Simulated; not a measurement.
## SnAu

```yaml
crystal:
  lattice:
    - [4.31400, 0.00000, 0.00000]
    - [-2.15700, 3.73603, 0.00000]
    - [0.00000, 0.00000, 5.51200]
  atoms:
    - { symbol: Sn, position: [0.33333, 0.66667, 0.25000] }
    - { symbol: Sn, position: [0.66667, 0.33333, 0.75000] }
    - { symbol: Au, position: [0.00000, 0.00000, 0.00000] }
    - { symbol: Au, position: [0.00000, 0.00000, 0.50000] }
```

Atom numbers follow the list: Sn1, Sn2, Au3, Au4.

The cell comes from COD entry 9008883, which wasn't checked; take it as a given geometry. It is an old determination, and later ones may differ.

Spin–orbit coupling is left out, though it moves levels of the heavy atoms by tenths of an eV or more.

All numbers are computed: DFT, PBE, all-electron LAPW, scalar-relativistic; DFT, PBE, PAW with the program's default frozen-core files, scalar-relativistic.

For LAPW: a Γ-centred 10×10×7 k mesh, Fermi–Dirac smearing of 0.08 eV, basis error target 1 meV/atom, no spin polarisation. PAW takes a cutoff of 420 eV at this cell. The runs share mesh, smearing and spin set-up. Values come from LAPW unless marked.

| Property | Result |
| --- | --- |
| Pressure at this cell | 6.57 GPa |
| Band gap | none: bands cross the Fermi level, a metal |
| Stress xx, yy, zz (compression positive) | 6.19, 6.19, 7.32 GPa |
| Density of states at the Fermi level (0.2 eV bin) | 1.39 states/eV per cell |
| Löwdin charges (with 0.30 e of the cell spilling out of the atomic basis, so their sizes and signs hang on that basis) | Sn1 -0.38, Au3 0.53 e |
| Bader charges (from the PAW run) | Sn1 +0.69, Au3 -0.69 e |
| Volume per atom | 22.21 Å³ |

Time and hardware: of two timed runs behind this (inputs of 4 atoms), the shorter took 44 s of wall time and the longer 3.8 min, on one thread (processor not recorded). The program was a development build.
